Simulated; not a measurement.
CaH2O2, space group P-3m1: an equation of state with a fit, run with the program's Python interface.

`eos_cah2o2.py`:
```python
'''Bulk modulus of CaH2O2 from an E(V) curve.'''

from dataclasses import dataclass
import warnings

import dft as az
import numpy as np
from scipy.optimize import curve_fit


@dataclass(frozen=True)
class RunConfig:
    functional: str = 'LDA'
    max_iterations: int = 200
    occupations: str = 'fixed'
    cutoff: int = 500
    kmesh: tuple[int, ...] = (6, 6, 4)


cfg = RunConfig()

vectors0 = np.array([
    [3.589, 0.0, 0.0],
    [-1.7945, 3.10817, 0.0],
    [0.0, 0.0, 4.911],
])
sites = [
    ('Ca', (0.0, 0.0, 0.0)),
    ('H', (1 / 3, 2 / 3, 0.5715)),
    ('H', (2 / 3, 1 / 3, 0.4285)),
    ('O', (1 / 3, 2 / 3, 0.7659)),
    ('O', (2 / 3, 1 / 3, 0.2341)),
]


def crystal_on(cell):
    crystal = az.Crystal(lattice=az.Lattice.of(cell))
    for symbol, position in sites:
        crystal = crystal.atom(symbol, position)
    return crystal

def vinet(v, e0, v0, b0, b1):
    eta = (v / v0) ** (1 / 3)
    return e0 + 2 * b0 * v0 / (b1 - 1) ** 2 * (2 - (5 + 3 * b1 * (eta - 1) - 3 * eta) * np.exp(-1.5 * (b1 - 1) * (eta - 1)))


def main() -> None:
    warnings.simplefilter('ignore', az.DeckWarning)

    # scale the volume, keep shape and fractions
    volumes, energies = [], []
    for scale in np.linspace(0.9, 1.1, 9):
        cell = vectors0 * scale ** (1 / 3)
        setup = (
            crystal_on(cell).calculation()
            .functional(cfg.functional)
            .scf(max_iterations=cfg.max_iterations)
            .occupations(cfg.occupations)
            .basis(cfg.cutoff)
            .kpoints(*cfg.kmesh)
        )
        r = setup.run(threads=1).report
        volumes.append(abs(np.linalg.det(cell)) / len(sites))
        energies.append(r['free_energy_ev'] / len(sites))
        print(f'V = {volumes[-1]:8.4f} A^3/atom  F = {energies[-1]:.5f} eV/atom')

    guess = (min(energies), volumes[int(np.argmin(energies))], 0.5, 4.5)
    (e0, v0, b0, b1), _ = curve_fit(vinet, np.array(volumes), np.array(energies), p0=guess, maxfev=20000)
    print(f'Vinet fit: V0 = {v0:.4f} A^3/atom, B0 = {160.21766 * b0:.1f} GPa, B1 = {b1:.2f}')
    print('largest residual', round(1000 * float(np.abs(vinet(np.array(volumes), e0, v0, b0, b1) - energies).max()), 3), 'meV/atom')


if __name__ == '__main__':
    main()
```

Its results, one of them left out:

| V (Å³/atom) | F less the lowest row shown (meV/atom) |
| --- | --- |
| 9.861 | ? |
| 10.135 | 7.87 |
| 10.409 | 1.55 |
| 10.683 | 0.00 |
| 10.957 | 2.62 |
| 11.231 | 8.93 |
| 11.504 | 18.49 |
| 11.778 | 30.89 |
| 12.052 | 45.80 |

What is the missing energy at 9.861 Å³ an atom?

A third-order Birch-Murnaghan fit, E = E0 + (9 V0 B0 / 16) [(t - 1)³ B' + (t - 1)² (6 - 4t)] with t = (V0/V)^(2/3), through the 8 rows shown gives V0 = 10.642 Å³, B0 = 96.8 GPa, B' = 3.99 and E0 = -0.05 meV. At V = 9.861 Å³, t = 1.05214, and the fit extrapolates to 19.60 meV. The run gave 19.61 meV, a miss of 0.01 meV.

Reading the output:
- The settings weren't tested for convergence.
- Shape and fractional positions are held along the curve, so the bulk modulus is an upper value where they are free to relax, by a factor of two or more in layered or hydrogen-bonded cells.
- The starting cell is as deposited in a crystallographic database; the results hold for this polymorph, which needn't be the stable one.
- Timing: 12 s on 1 thread of Arm Neoverse V2 (shared host), peak memory 0.42 GiB.
